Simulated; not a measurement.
## CuF2: the effect of target pressure

The system is CuF2.

```xyz
3
Lattice="3.7470 0.0000 0.0000 0.0000 3.7470 0.0000 0.0000 0.0000 3.6073" Properties=species:S:1:pos:R:3 pbc="T T T"
Cu    0.0000    0.0000    0.0000
F     0.0000    1.8735    0.0000
F     1.8735    0.0000    0.0000
```

The cell comes from a database or a generator and needn't be the stable form of this composition.

Alike in all runs:

- Program: an electronic-structure code
- Task: relaxation of cell and atoms
- Functional: PBEsol
- Potentials or basis: all-electron LAPW, scalar-relativistic
- Basis error allowed: 0.002 eV/atom
- k mesh: 7 × 7 × 7
- Occupations: fermi-dirac, width 0.05 eV
- Spin: no spin polarisation

Each run relaxes the cell or the atoms first.

Problem. One run gave: relaxed volume 15.69 Å³/atom. Which target pressure did it use?
A. 0 GPa
B. 10 GPa
C. 20 GPa
D. 5 GPa
E. 30 GPa

Solution. A.

```csv
target pressure,relaxed volume (Å³/atom)
0 GPa,15.69
5 GPa,12.36
10 GPa,11.56
20 GPa,10.64
30 GPa,10.05
```

Caveats: the run has no spin polarisation; the volume moved by over 15 % (some runs).

Run times: 5 timed runs behind this (PBEsol cell relaxation; inputs of 3 atoms) took 58 to 89 s of wall time each (median 81 s), on 2 threads of Arm Neoverse V2. The hosts were shared, and the program was a development build.
